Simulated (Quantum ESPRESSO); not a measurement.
# MnIr (P4/mmm) in Quantum ESPRESSO: a series of runs

The runs below take MnIr through single point, equation of state, with PBEsol.

Everything below comes from runs of Quantum ESPRESSO 7.5. Logs are shortened: lines on timing, memory, paths and dates and some standing lists are left out, and cuts for length are marked.

### 1 The crystal as given

Symmetry: P4/mmm, No. 123, tetragonal system. Conventional cell: a = 2.726 Å, b = 2.726 Å, c = 3.643 Å, α = 90.00°, β = 90.00°, γ = 90.00°. Ir (site symmetry 4/mmm) has 8 Mn at 2.65 Å and 4 Ir at 2.73 Å as nearest neighbours. Mn (site symmetry 4/mmm) is surrounded by 8 Ir at 2.65 Å and 4 Mn at 2.73 Å.

### 2 Single point, PBEsol, collinear spin, ferromagnetic start, 12.72 Å³/atom

The moment here breaks from that of the other volumes: this run ended in another magnetic state.

pw.in reads:

```
&CONTROL
  calculation = 'scf'
  prefix = 'pwscf'
  outdir = './tmp'
  pseudo_dir = './pseudo'
  tstress = .true.
  disk_io = 'nowf'
/
&SYSTEM
  ibrav = 0
  nat = 2
  ntyp = 2
  ecutwfc = 45
  ecutrho = 360
  nbnd = 25
  occupations = 'smearing'
  smearing = 'fd'
  degauss = 0.00367493
  nspin = 2
  starting_magnetization(1) = 0.04
  starting_magnetization(2) = 0.2667
/
&ELECTRONS
  conv_thr = 4d-10
  electron_maxstep = 120
  mixing_beta = 0.3
/
ATOMIC_SPECIES
Ir   192.2170 ir_pbesol_v1.2.uspp.F.UPF
Mn    54.9380 mn_pbesol_v1.5.uspp.F.UPF
CELL_PARAMETERS angstrom
   2.6702504838    0.0000000000    0.0000000000
   0.0000000000    2.6702504838    0.0000000000
   0.0000000000    0.0000000000    3.5686321941
ATOMIC_POSITIONS crystal
Ir     0.0000000000    0.0000000000    0.0000000000
Mn     0.5000000000    0.5000000000    0.5000000000
K_POINTS automatic
10 10 7 0 0 0
```

Potentials or basis: GBRV 1.5 PBEsol.

Run with:

```bash
$ OMP_NUM_THREADS=1 mpirun -n 2 pw.x -nk 2 -in pw.in > pw.out
```

pw.out:

```text
This program is part of the open-source Quantum ESPRESSO suite
     for quantum simulation of materials; please cite
[... 13 lines left out ...]
     --------------------
     sticks:   dense  smooth     PW     G-vecs:    dense   smooth      PW
     Sum         733     365    121                19853     6961    1321

     Using Slab Decomposition

     bravais-lattice index     =            0
     lattice parameter (alat)  =       5.0460  a.u.
     unit-cell volume          =     171.7127 (a.u.)^3
     number of atoms/cell      =            2
     number of atomic types    =            2
     number of electrons       =        30.00
     number of Kohn-Sham states=           25
     kinetic-energy cutoff     =      45.0000  Ry
     charge density cutoff     =     360.0000  Ry
     scf convergence threshold =      4.0E-10
     mixing beta               =       0.3000
     number of iterations used =            8  plain     mixing
     Exchange-correlation= SLA  PW   PSX  PSC
                           (   1   4  10   8   0   0   0)

     celldm(1)=   5.046042  celldm(2)=   0.000000  celldm(3)=   0.000000
     celldm(4)=   0.000000  celldm(5)=   0.000000  celldm(6)=   0.000000

     crystal axes: (cart. coord. in units of alat)
               a(1) = (   1.000000   0.000000   0.000000 )
               a(2) = (   0.000000   1.000000   0.000000 )
               a(3) = (   0.000000   0.000000   1.336441 )

     reciprocal axes: (cart. coord. in units 2 pi/alat)
               b(1) = (  1.000000  0.000000  0.000000 )
               b(2) = (  0.000000  1.000000  0.000000 )
               b(3) = (  0.000000  0.000000  0.748256 )

     PseudoPot. # 1 for Ir read from file:
     ir_pbesol_v1.2.uspp.F.UPF
     Pseudo is Ultrasoft + core correction, Zval = 15.0
     Generated by new atomic code, or converted to UPF format
     Using radial grid of  983 points,  7 beta functions with:
                l(1) =   0
                l(2) =   0
                l(3) =   1
                l(4) =   1
                l(5) =   1
                l(6) =   2
                l(7) =   2
     Q(r) pseudized with  8 coefficients,  rinner =    1.400   1.400   1.400
                                                       1.400   1.400

     PseudoPot. # 2 for Mn read from file:
     mn_pbesol_v1.5.uspp.F.UPF
     Pseudo is Ultrasoft + core correction, Zval = 15.0
     Generated by new atomic code, or converted to UPF format
     Using radial grid of  859 points,  6 beta functions with:
                l(1) =   0
                l(2) =   0
                l(3) =   1
                l(4) =   1
                l(5) =   2
                l(6) =   2
     Q(r) pseudized with  8 coefficients,  rinner =    0.950   0.950   0.950
                                                       0.950   0.950

     atomic species   valence    mass     pseudopotential
     Ir               15.00   192.21700     Ir( 1.00)
     Mn               15.00    54.93800     Mn( 1.00)

     Starting magnetic structure
     atomic species   magnetization
     Ir              0.040
     Mn              0.267

     16 Sym. Ops., with inversion, found

   Cartesian axes

     site n.     atom                  positions (alat units)
         1        Ir     tau(   1) = (   0.0000000   0.0000000   0.0000000  )
         2        Mn     tau(   2) = (   0.5000000   0.5000000   0.6682205  )

     number of k points=    84  Fermi-Dirac smearing, width (Ry)=  0.0037
                       cart. coord. in units 2pi/alat
        k(    1) = (   0.0000000   0.0000000   0.0000000), wk =   0.0014286
        k(    2) = (   0.0000000   0.0000000   0.1068937), wk =   0.0028571
        k(    3) = (   0.0000000   0.0000000   0.2137874), wk =   0.0028571
        k(    4) = (   0.0000000   0.0000000   0.3206811), wk =   0.0028571
        k(    5) = (   0.0000000   0.1000000   0.0000000), wk =   0.0057143
        k(    6) = (   0.0000000   0.1000000   0.1068937), wk =   0.0114286
[... 76 lines left out ...]
        k(   83) = (  -0.5000000  -0.5000000   0.2137874), wk =   0.0028571
        k(   84) = (  -0.5000000  -0.5000000   0.3206811), wk =   0.0028571

     Dense  grid:    19853 G-vectors     FFT dimensions: (  32,  32,  45)

     Smooth grid:     6961 G-vectors     FFT dimensions: (  24,  24,  30)

     Check: negative core charge=   -0.000011
     Generating pointlists ...
     new r_m :   0.4013 (alat units)  2.0251 (a.u.) for type    1
     new r_m :   0.4013 (alat units)  2.0251 (a.u.) for type    2

     Initial potential from superposition of free atoms

     starting charge      28.9999, renormalised to      30.0000

     negative rho (up, down):  1.910E-01 1.766E-01
     Starting wfcs are   25 randomized atomic wfcs

     Self-consistent Calculation

     iteration #  1     ecut=    45.00 Ry     beta= 0.30
     Davidson diagonalization with overlap
     ethr =  1.00E-02,  avg # of iterations =  4.7

     negative rho (up, down):  1.720E-01 1.612E-01

     total energy              =    -392.59130400 Ry
     estimated scf accuracy    <       1.90226923 Ry

     total magnetization       =     2.10 Bohr mag/cell
     absolute magnetization    =     2.29 Bohr mag/cell

     iteration #  2     ecut=    45.00 Ry     beta= 0.30
     Davidson diagonalization with overlap
     ethr =  6.34E-03,  avg # of iterations =  1.2

     negative rho (up, down):  1.645E-01 1.568E-01

     total energy              =    -392.68003242 Ry
     estimated scf accuracy    <       0.25796174 Ry

     total magnetization       =     2.55 Bohr mag/cell
     absolute magnetization    =     2.70 Bohr mag/cell

     iteration #  3     ecut=    45.00 Ry     beta= 0.30
     Davidson diagonalization with overlap
     ethr =  8.60E-04,  avg # of iterations =  2.8

     negative rho (up, down):  1.614E-01 1.543E-01

     total energy              =    -392.66277777 Ry
     estimated scf accuracy    <       1.18367152 Ry

     total magnetization       =     2.24 Bohr mag/cell
     absolute magnetization    =     2.47 Bohr mag/cell

     iteration #  4     ecut=    45.00 Ry     beta= 0.30
     Davidson diagonalization with overlap
     ethr =  8.60E-04,  avg # of iterations =  1.4

     negative rho (up, down):  1.568E-01 1.532E-01

     total energy              =    -392.75062042 Ry
     estimated scf accuracy    <       0.01192452 Ry

     total magnetization       =     2.58 Bohr mag/cell
     absolute magnetization    =     2.78 Bohr mag/cell

     iteration #  5     ecut=    45.00 Ry     beta= 0.30
     Davidson diagonalization with overlap
     ethr =  3.97E-05,  avg # of iterations =  4.2

     negative rho (up, down):  1.546E-01 1.528E-01

     total energy              =    -392.75393150 Ry
     estimated scf accuracy    <       0.00631742 Ry

     total magnetization       =     2.30 Bohr mag/cell
     absolute magnetization    =     2.61 Bohr mag/cell

     iteration #  6     ecut=    45.00 Ry     beta= 0.30
     Davidson diagonalization with overlap
     ethr =  2.11E-05,  avg # of iterations =  1.5

     negative rho (up, down):  1.537E-01 1.556E-01

     total energy              =    -392.75585096 Ry
     estimated scf accuracy    <       0.00257536 Ry

     total magnetization       =     2.19 Bohr mag/cell
     absolute magnetization    =     2.54 Bohr mag/cell

     iteration #  7     ecut=    45.00 Ry     beta= 0.30
     Davidson diagonalization with overlap
     ethr =  8.58E-06,  avg # of iterations =  2.4

     negative rho (up, down):  1.522E-01 1.558E-01

     total energy              =    -392.75877409 Ry
     estimated scf accuracy    <       0.00640452 Ry

     total magnetization       =     1.80 Bohr mag/cell
     absolute magnetization    =     2.22 Bohr mag/cell

     iteration #  8     ecut=    45.00 Ry     beta= 0.30
     Davidson diagonalization with overlap
     ethr =  8.58E-06,  avg # of iterations =  1.9

     negative rho (up, down):  1.520E-01 1.562E-01

     total energy              =    -392.76076152 Ry
     estimated scf accuracy    <       0.00200732 Ry

     total magnetization       =     1.61 Bohr mag/cell
     absolute magnetization    =     2.02 Bohr mag/cell

     iteration #  9     ecut=    45.00 Ry     beta= 0.30
     Davidson diagonalization with overlap
     ethr =  6.69E-06,  avg # of iterations =  1.0

     negative rho (up, down):  1.524E-01 1.552E-01

     total energy              =    -392.76046623 Ry
     estimated scf accuracy    <       0.00145111 Ry

     total magnetization       =     1.54 Bohr mag/cell
     absolute magnetization    =     1.94 Bohr mag/cell

     iteration # 10     ecut=    45.00 Ry     beta= 0.30
     Davidson diagonalization with overlap
     ethr =  4.84E-06,  avg # of iterations =  1.0
[... 85 lines left out ...]
     negative rho (up, down):  1.522E-01 1.548E-01

     total energy              =    -392.76195941 Ry
     estimated scf accuracy    <       0.00000827 Ry

     total magnetization       =     1.25 Bohr mag/cell
     absolute magnetization    =     1.54 Bohr mag/cell

     iteration # 18     ecut=    45.00 Ry     beta= 0.30
     Davidson diagonalization with overlap
     ethr =  2.76E-08,  avg # of iterations =  1.6

     negative rho (up, down):  1.522E-01 1.547E-01

     total energy              =    -392.76196100 Ry
     estimated scf accuracy    <       0.00000416 Ry

     total magnetization       =     1.26 Bohr mag/cell
     absolute magnetization    =     1.55 Bohr mag/cell

     iteration # 19     ecut=    45.00 Ry     beta= 0.30
     Davidson diagonalization with overlap
     ethr =  1.39E-08,  avg # of iterations =  1.9

     negative rho (up, down):  1.522E-01 1.547E-01

     total energy              =    -392.76196823 Ry
     estimated scf accuracy    <       0.00000009 Ry

     total magnetization       =     1.25 Bohr mag/cell
     absolute magnetization    =     1.54 Bohr mag/cell

     iteration # 20     ecut=    45.00 Ry     beta= 0.30
     Davidson diagonalization with overlap
     ethr =  2.87E-10,  avg # of iterations =  2.2

     negative rho (up, down):  1.522E-01 1.547E-01

     total energy              =    -392.76196828 Ry
     estimated scf accuracy    <       0.00000004 Ry

     total magnetization       =     1.24 Bohr mag/cell
     absolute magnetization    =     1.53 Bohr mag/cell

     iteration # 21     ecut=    45.00 Ry     beta= 0.30
     Davidson diagonalization with overlap
     ethr =  1.21E-10,  avg # of iterations =  1.3

     negative rho (up, down):  1.522E-01 1.547E-01

     total energy              =    -392.76196828 Ry
     estimated scf accuracy    <          4.8E-09 Ry

     total magnetization       =     1.24 Bohr mag/cell
     absolute magnetization    =     1.53 Bohr mag/cell

     iteration # 22     ecut=    45.00 Ry     beta= 0.30
     Davidson diagonalization with overlap
     ethr =  1.61E-11,  avg # of iterations =  2.0

     negative rho (up, down):  1.522E-01 1.547E-01

     total energy              =    -392.76196829 Ry
     estimated scf accuracy    <          6.0E-10 Ry

     total magnetization       =     1.24 Bohr mag/cell
     absolute magnetization    =     1.53 Bohr mag/cell

     iteration # 23     ecut=    45.00 Ry     beta= 0.30
     Davidson diagonalization with overlap
     ethr =  2.01E-12,  avg # of iterations =  1.3

     negative rho (up, down):  1.522E-01 1.547E-01

     Magnetic moment per site  (integrated on atomic sphere of radius R)
     atom   1 (R=0.401)  charge= 12.4392  magn= -0.1064
     atom   2 (R=0.401)  charge= 13.6341  magn=  1.3432

     End of self-consistent calculation

     Number of k-points >= 100: set verbosity='high' to print the bands.

     the Fermi energy is    22.0818 ev

!    total energy              =    -392.76196829 Ry
     estimated scf accuracy    <          6.5E-11 Ry
     smearing contrib. (-TS)   =      -0.00124896 Ry
     internal energy E=F+TS    =    -392.76071933 Ry

     The total energy is F=E-TS. E is the sum of the following terms:
     one-electron contribution =     -89.95557451 Ry
     hartree contribution      =      68.27141118 Ry
     xc contribution           =     -76.46708099 Ry
     ewald contribution        =    -294.60947500 Ry

     total magnetization       =     1.24 Bohr mag/cell
     absolute magnetization    =     1.53 Bohr mag/cell

     convergence has been achieved in  23 iterations

     Computing stress (Cartesian axis) and pressure

     negative rho (up, down):  1.522E-01 1.547E-01
          total   stress  (Ry/bohr**3)                   (kbar)     P=      -65.89
  -0.00067191   0.00000000   0.00000000          -98.84        0.00        0.00
   0.00000000  -0.00067191   0.00000000            0.00      -98.84        0.00
   0.00000000   0.00000000   0.00000015            0.00        0.00        0.02

=------------------------------------------------------------------------------=
   JOB DONE.
=------------------------------------------------------------------------------=
```

Run time: 33 s. Hardware: 2 MPI ranks of Intel Xeon 6975P-C (Granite Rapids), shared host; peak memory 0.3 GiB.

What came out:

```
Free energy                                           : -5343.7988 eV
Pressure                                              : -6.6 GPa
Band gap on the k mesh                                : none (metal or under the smearing width)
Net moment                                            : 1.24 μB per cell
Absolute moment                                       : 1.53 μB per cell
Site moments                                          : Ir -0.11; Mn +1.34 μB
Valence electrons inside the program's atomic spheres : Ir 12.44; Mn 13.63
```

### 3 Single point, PBEsol, collinear spin, ferromagnetic start, 12.99 Å³/atom

The moment here breaks from that of the other volumes: this run ended in another magnetic state.

pw.in: that of step 2 with these lines changed.

```diff
@@ -31,5 +31,5 @@
 CELL_PARAMETERS angstrom
-   2.6702504838    0.0000000000    0.0000000000
-   0.0000000000    2.6702504838    0.0000000000
-   0.0000000000    0.0000000000    3.5686321941
+   2.6890556843    0.0000000000    0.0000000000
+   0.0000000000    2.6890556843    0.0000000000
+   0.0000000000    0.0000000000    3.5937642347
 ATOMIC_POSITIONS crystal
```

Potentials or basis: GBRV 1.5 PBEsol.

Run with:

```bash
$ OMP_NUM_THREADS=1 mpirun -n 2 pw.x -nk 2 -in pw.in > pw.out
```

Run time: 75 s. Hardware: 2 MPI ranks of Intel Xeon 6975P-C (Granite Rapids), shared host; peak memory 0.3 GiB.

It converged, with:

| Item | Value |
| --- | --- |
| Free energy | -5343.7692 eV |
| Pressure | -11.3 GPa |
| Band gap on the k mesh | none (metal or under the smearing width) |
| Net moment | 1.41 μB per cell |
| Absolute moment | 1.74 μB per cell |
| Site moments | Ir -0.12; Mn +1.52 μB |
| Valence electrons inside the program's atomic spheres | Ir 12.48; Mn 13.64 |

### 4 Single point, PBEsol, collinear spin, ferromagnetic start, 13.26 Å³/atom

The moment here breaks from that of the other volumes: this run ended in another magnetic state.

pw.in: that of step 3 with these lines changed.

```diff
@@ -31,5 +31,5 @@
 CELL_PARAMETERS angstrom
-   2.6890556843    0.0000000000    0.0000000000
-   0.0000000000    2.6890556843    0.0000000000
-   0.0000000000    0.0000000000    3.5937642347
+   2.7076014819    0.0000000000    0.0000000000
+   0.0000000000    2.7076014819    0.0000000000
+   0.0000000000    0.0000000000    3.6185495989
 ATOMIC_POSITIONS crystal
```

Run with:

```bash
$ OMP_NUM_THREADS=1 mpirun -n 2 pw.x -nk 2 -in pw.in > pw.out
```

It took 49 s on 2 MPI ranks of Intel Xeon 6975P-C (Granite Rapids), shared host; peak memory 0.32 GiB.

The run converged. Its results:

- Free energy: -5343.7241 eV
- Pressure: -15.8 GPa
- Band gap on the k mesh: none (metal or under the smearing width)
- Net moment: 1.52 μB per cell
- Absolute moment: 1.89 μB per cell
- Site moments: Ir -0.13; Mn +1.65 μB
- Valence electrons inside the program's atomic spheres: Ir 12.52; Mn 13.65

### 5 Single point, PBEsol, collinear spin, ferromagnetic start, 13.81 Å³/atom

The moment here breaks from that of the other volumes: this run ended in another magnetic state.

pw.in: that of step 4 with these lines changed.

```diff
@@ -31,5 +31,5 @@
 CELL_PARAMETERS angstrom
-   2.7076014819    0.0000000000    0.0000000000
-   0.0000000000    2.7076014819    0.0000000000
-   0.0000000000    0.0000000000    3.6185495989
+   2.7439494632    0.0000000000    0.0000000000
+   0.0000000000    2.7439494632    0.0000000000
+   0.0000000000    0.0000000000    3.6671265309
 ATOMIC_POSITIONS crystal
```

Run with:

```bash
$ OMP_NUM_THREADS=1 mpirun -n 2 pw.x -nk 2 -in pw.in > pw.out
```

Run time: 25 s. Hardware: 2 MPI ranks of Intel Xeon 6975P-C (Granite Rapids), shared host; peak memory 0.32 GiB.

It converged, with:

```yaml
Free_energy: -5343.6111 eV
Pressure: -12.9 GPa
Band_gap_on_the_k_mesh: none (metal or under the smearing width)
Net_moment: 2.72 μB per cell
Absolute_moment: 3.11 μB per cell
Site_moments: Ir -0.12; Mn +2.81 μB
Valence_electrons_inside_the_program's_atomic_spheres: Ir 12.63; Mn 13.65
```

### 6 Single point, PBEsol, collinear spin, ferromagnetic start, 14.08 Å³/atom

The moment here breaks from that of the other volumes: this run ended in another magnetic state.

pw.in: that of step 5 with these lines changed.

```diff
@@ -31,5 +31,5 @@
 CELL_PARAMETERS angstrom
-   2.7439494632    0.0000000000    0.0000000000
-   0.0000000000    2.7439494632    0.0000000000
-   0.0000000000    0.0000000000    3.6671265309
+   2.7617678162    0.0000000000    0.0000000000
+   0.0000000000    2.7617678162    0.0000000000
+   0.0000000000    0.0000000000    3.6909397081
 ATOMIC_POSITIONS crystal
```

Potentials or basis: GBRV 1.5 PBEsol.

Run with:

```bash
$ OMP_NUM_THREADS=1 mpirun -n 2 pw.x -nk 2 -in pw.in > pw.out
```

Wall time 24 s (2 MPI ranks of Intel Xeon 6975P-C (Granite Rapids), shared host); peak memory 0.32 GiB.

Results (log left out):

* Free energy: -5343.5642 eV
* Pressure: -15.5 GPa
* Band gap on the k mesh: none (metal or under the smearing width)
* Net moment: 2.86 μB per cell
* Absolute moment: 3.25 μB per cell
* Site moments: Ir -0.12; Mn +2.95 μB
* Valence electrons inside the program's atomic spheres: Ir 12.67; Mn 13.65

### 7 Single point, PBEsol, collinear spin, ferromagnetic start, 14.35 Å³/atom

The moment here breaks from that of the other volumes: this run ended in another magnetic state.

pw.in: that of step 6 with these lines changed.

```diff
@@ -31,5 +31,5 @@
 CELL_PARAMETERS angstrom
-   2.7617678162    0.0000000000    0.0000000000
-   0.0000000000    2.7617678162    0.0000000000
-   0.0000000000    0.0000000000    3.6909397081
+   2.7793591683    0.0000000000    0.0000000000
+   0.0000000000    2.7793591683    0.0000000000
+   0.0000000000    0.0000000000    3.7144495121
 ATOMIC_POSITIONS crystal
```

Run with:

```bash
$ OMP_NUM_THREADS=1 mpirun -n 2 pw.x -nk 2 -in pw.in > pw.out
```

It took 25 s on 2 MPI ranks of Intel Xeon 6975P-C (Granite Rapids), shared host; peak memory 0.34 GiB.

The run converged. Its results:

* Free energy: -5343.5079 eV
* Pressure: -18.2 GPa
* Band gap on the k mesh: none (metal or under the smearing width)
* Net moment: 2.95 μB per cell
* Absolute moment: 3.36 μB per cell
* Site moments: Ir -0.13; Mn +3.04 μB
* Valence electrons inside the program's atomic spheres: Ir 12.71; Mn 13.65

### 8 Equation of state, PBEsol, collinear spin, ferromagnetic start

This step only gathers the single runs of the series.

Results:

```
Equilibrium volume                        : 12.49 Å³/atom (rough: see the caveat)
Bulk modulus at fixed shape and positions : 391 GPa (rough)
```

Energy against volume, from the lowest point:
```csv
volume (Å³/atom),energy (meV/atom)
12.723,0.00
12.993,14.81
13.264,37.36
13.805,93.84
14.076,117.33
14.347,145.44
```

Caveat: the fit is doubtful: noisy points or a state that changes with volume; the minimum lies near or beyond the end of the volumes run; the cell was scaled at fixed shape and fractional positions, which overstates the stiffness of a crystal with free parameters, most of all of layers and chains. The run has no spin-orbit coupling, so splittings on Ir are missing.
